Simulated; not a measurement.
CrTe2:

```
Te Cr
1.0
     3.86326    0.00000    0.00000
    -1.93163    3.34568    0.00000
     0.00000    0.00000    6.19955
Te Cr
2 1
Direct
  0.66667 0.33333 0.74788
  0.33333 0.66667 0.25212
  0.00000 0.00000 0.50000
```

The cell is a database's computed one.

| Property | Result |
| --- | --- |
| Program | unnamed code |
| Task | relaxation of cell and atoms |
| Functional | BLYP |
| Dispersion | D4 |
| Potentials or basis | built-in PAW |
| Cutoff | 420 eV (not typed: the program's choice for these potentials) |
| k mesh | 8 × 8 × 5 |
| Occupations | fermi-dirac, width 0.05 eV |
| Spin | collinear spin, ferromagnetic start |
| Starting moments | [0.0, 0.0, 3.0] μB |

At the start: volume 26.71 Å³/atom.

Task: How do energy, volume and symmetry change on relaxing?

Result: It ends after 6 steps and the volume is 25.04 Å³/atom (-6.2 %); space group P-3m1 (No. 164, to 0.05 Å); moment 2.43 μB per cell.

Step by step:
| step | energy change (eV) | largest force (eV/Å) | volume (Å³) |
| --- | --- | --- | --- |
| 1 | 0.0000 | 0.1656 | 80.13 |
| 2 | -0.0393 | 0.0102 | 76.65 |
| 3 | -0.0438 | 0.0262 | 74.96 |
| 4 | -0.0443 | 0.0166 | 75.12 |
| 5 | -0.0447 | 0.0005 | 75.13 |
| 6 | -0.0436 | 0.0005 | 75.13 |

Final structure:
```xyz
3
Lattice="3.8093 0.0000 0.0000 -1.9046 3.2989 0.0000 0.0000 0.0000 5.9784" Properties=species:S:1:pos:R:3 pbc="T T T"
Te    1.9046    1.0996    4.5398
Te    0.0000    2.1993    1.4386
Cr    0.0000    0.0000    2.9892
```

Caveat: the plane-wave basis is chosen anew once the cell has moved, so the energies of steps on either side of that aren't comparable; a cell with one magnetic atom can't hold antiferromagnetic order, which such compounds often take; the PAW data sets come from PBE, with cores solved anew for the run's functional, which leaves a small shift of forces and pressure.

The BLYP+D4 cell relaxation behind this (3 atoms in its input) needed 42 s (wall time) on 2 threads of Intel Xeon Platinum 8175M (Skylake/Cascade Lake), with a peak memory of 0.58 GiB. Command: `dft run input.yaml --threads 2 --pin off --max-ram 5632MiB --backend cpu --events-out ev --progress --plain --runs-dir out`. The host was shared with other jobs. The program was a development build.
